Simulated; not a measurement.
Calculated with an electronic-structure code: SrCl₂, settings compared

Run with:

```bash
dft run input.yaml --threads 1 --pin off --max-ram 2560MiB --backend cpu --events-out ev --progress --plain --runs-dir out
```

Input:

```yaml
crystal:
  lattice:
    - [0.0, 3.506682, 3.506682]
    - [3.506682, 0.0, 3.506682]
    - [3.506682, 3.506682, 0.0]
  atoms:
    - { symbol: Sr, position: [0.0, 0.0, 0.0] }
    - { symbol: Cl, position: [0.25, 0.25, 0.25] }
    - { symbol: Cl, position: [0.75, 0.75, 0.75] }
  symmetry: { tolerance: 0.0003 }
kpoints:
  mp_grid: { grid: [5, 5, 5], shift: [0, 0, 0] }
magnetization:
  spin_polarized: false
scf:
  occupations: { method: fermi_dirac }
hamiltonian:
  pseudopotentials: { kind: paw }
  xc: pbe
basis:
  ecutwfc: 420
output:
  forces: true
  stress: true
  eigenvalues: true
relax:
  max_steps: 40
  cell: {}
```

Origin of the cell: a database entry, scaled a little.

The smearing width isn't typed, so it takes its default of 0.1 eV.

Output of this run (shortened):

```
Pseudopotentials: kind: paw
Pseudopotential: Sr, paw, valence charge 10, recommended cutoff 420 eV (normal), Sr.paw
Pseudopotential: Cl, paw, valence charge 7, recommended cutoff 420 eV (normal), Cl.paw
Functional definition: PBE
  exchange = pbe_x(kappa = kappa, mu = beta*pi^2/3)
  correlation = pbe_c(beta = beta)
Crystal: 3 atoms, lattice volume = 86.242 Å³
Basis set: ecut = 420 eV, 1687 PW (Γ), exchange–correlation on 72×72×72 points (8 copies of the dense FFT grid, shifted against one another)
Bands: 16, of which v1, the nominal top of the filled ones, is band 12 counted from 1 (11 counted from 0)
Symmetry: 48 space group operations
Space group: Fm-3m (ITA 225), of the structure as read, at distance tolerance 1.3e-3 Å
k-points: 10 of 125
[… 4 lines left out …]
Initial density: superposition of atomic densities (neutral atoms: chi_scale 0, normalization atom), corrected by the library's trained network
Functional: x = pbe(κ = 0.804, μ = 0.219515), c = pbe(β = 0.066725)
SCF iter   1: F=—  HF=-5710.729084 eV  Δρ=3.55e-4  dr2=6.84e-5
SCF iter   2: F=—  HF=-5710.730624 eV  Δρ=1.87e-4  dr2=1.51e-5
SCF iter   3: F=—  HF=-5710.730653 eV  Δρ=1.01e-4  dr2=3.18e-6
SCF iter   4: F=—  HF=-5710.730684 eV  Δρ=1.53e-5  dr2=2.12e-7
SCF iter   5: F=-5710.730684 eV  HF=-5710.730684 eV  Δρ=8.62e-6  dr2=5.41e-8
SCF iter   6: F=-5710.730684 eV  HF=-5710.730684 eV  Δρ=3.46e-6  dr2=8.69e-9
relax step   1: F+E_penalty+E_count = -5710.730684 eV  Δ(F+E_penalty+E_count) = +0.000e0 eV  max|allowed force component| = 1.927e-18 eV/Å  Δτ_max = 0.0000 Å  P = +0.410 GPa  Ω = 86.242 Å³  ( […]
relax step   2: F+E_penalty+E_count = -5710.731972 eV  Δ(F+E_penalty+E_count) = -1.288e-3 eV  max|allowed force component| = 1.079e-17 eV/Å  Δτ_max = 0.0000 Å  P = +0.026 GPa  Ω = 87.203 Å³ […]
relax step   3: F+E_penalty+E_count = -5710.731982 eV  Δ(F+E_penalty+E_count) = -1.062e-5 eV  max|allowed force component| = 1.214e-17 eV/Å  Δτ_max = 0.0000 Å  P = +0.027 GPa  Ω = 87.203 Å³  stress off target by 2.68e-2 GPa […]
SCF 3 converged in 5 iterations: F = -5710.731982 eV  dr2 = 3.02e-12
basis re-selected at this cell: Δ(F+E_penalty+E_count) = -1.062e-5 eV, ΔP = +0.001 GPa vs the last step (what re-selecting the basis moved, of the pressure what is left beyond the Pulay corre […]
SCF converged after 5 iterations
Free energy (F): -5710.731982 eV
Harris-Foulkes:  -5710.731982 eV  (|F-HF|=5.00e-11)
Internal energy: -5710.731982 eV  (E = F + TS)
E sigma→0 (E₀):  -5710.731982 eV
Fermi energy:    5.585587 eV
--- Per-component energies (eV) ---
  E_band       = -152.833921
  E_kinetic    = 567.724694
  E_local      = -1198.232476  (includes V_loc(G=0)·N_el)
  E_nonlocal   = 258.722798
  E_hartree    = 330.519365
  E_xc         = -388.740122
  E_vxc        = -407.561422  (∫ρ·V_xc dr)
  E_paw        = -4013.334735  (= ΣΔE_a)
  E_vpaw       = -34.526421  (= ΣTr[D̂ρ^β])
  E_aug_tail   = 0.000179  (compensation charges beyond the density's cutoff)
  E_ewald      = -1267.391685
  E_smearing   = -0.000000  (= −TS)
  Σ components = -5710.731982   (vs F -5710.731982, Δ=0.00e0)
--- Forces (eV/Å), atoms counted from 1 ---
  atom   1  Sr     0.000000    -0.000000    -0.000000
  atom   2  Cl    -0.000000    -0.000000    -0.000000
  atom   3  Cl     0.000000     0.000000     0.000000
  max |Σ_I F_I| component: 1.73e-18 eV/Å
--- Stress (GPa, compression-positive) ---
        0.026788      -0.000000      -0.000000
       -0.000000       0.026788      -0.000000
       -0.000000      -0.000000       0.026788
  P = ⅓ Tr σ = 0.0268 GPa (0.268 kbar)
--- Relaxed structure (2 steps of the walk, 2 accepted, 1 SCFs on fresh bases) ---
  F+E_penalty+E_count = -5710.731982 eV   max|allowed force component| = 1.214e-17 eV/Å   (the final SCF, on the basis selected at the relaxed cell)
  cell:  # Å, volume = 87.2032 Å³
    - [0.0, 3.519661, 3.519661]
    - [3.519661, 0.0, 3.519661]
    - [3.519661, 3.519661, 0.0]
  atoms:
    - { symbol: Sr, position: [0.0, 0.0, 0.0] }
    - { symbol: Cl, position: [0.250000, 0.250000, 0.250000] }
    - { symbol: Cl, position: [0.75, 0.75, 0.75] }
```

The same input was run again with these changes:

1. `crystal.symmetry` { tolerance: 0.0003 } → { detect: false }; `kpoints.mp_grid.grid` [5, 5, 5] → [4, 4, 4]
2. `scf.mixing.algorithm` default → anderson; `scf.mixing.beta` default → 0.05; `scf.initial_density.chi_scale` default → 0.3
3. `relax.f_tol` default → 0.1; `relax.max_displacement` default → 0.3
4. `scf.convergence.dr2_threshold` default → 1.0e-16; `scf.max_iter` default → 50

```
 run        end  SCF iterations  volume (Å³/atom)  max force component (eV/Å)  gap on mesh (eV)  moment (μB)  ΔE(σ→0) (meV/atom)
base  converged              15             29.07                       0.000              5.31            –                   0
   1  converged              18             29.09                       0.003              5.24            –                0.02
   2  converged              40             29.07                       0.000              5.31            –                0.00
   3  converged              15             29.07                       0.000              5.31            –                0.00
   4  converged              28             29.07                       0.000              5.31            –                0.00
```

Energies are compared only where functional, datasets, charge and starting cell are the same.

Caveats of the base run: the relaxation held the start's symmetry, so the end may be a saddle point.

Run 1: the displaced walk ended near the symmetry of the start; the program displaced the start to leave a saddle point.

The base run took 2.9 s on 1 thread of Intel(R) Xeon(R) Platinum 8488C (Sapphire Rapids) (shared host), peak memory 0.38 GiB, from the program's own first density.
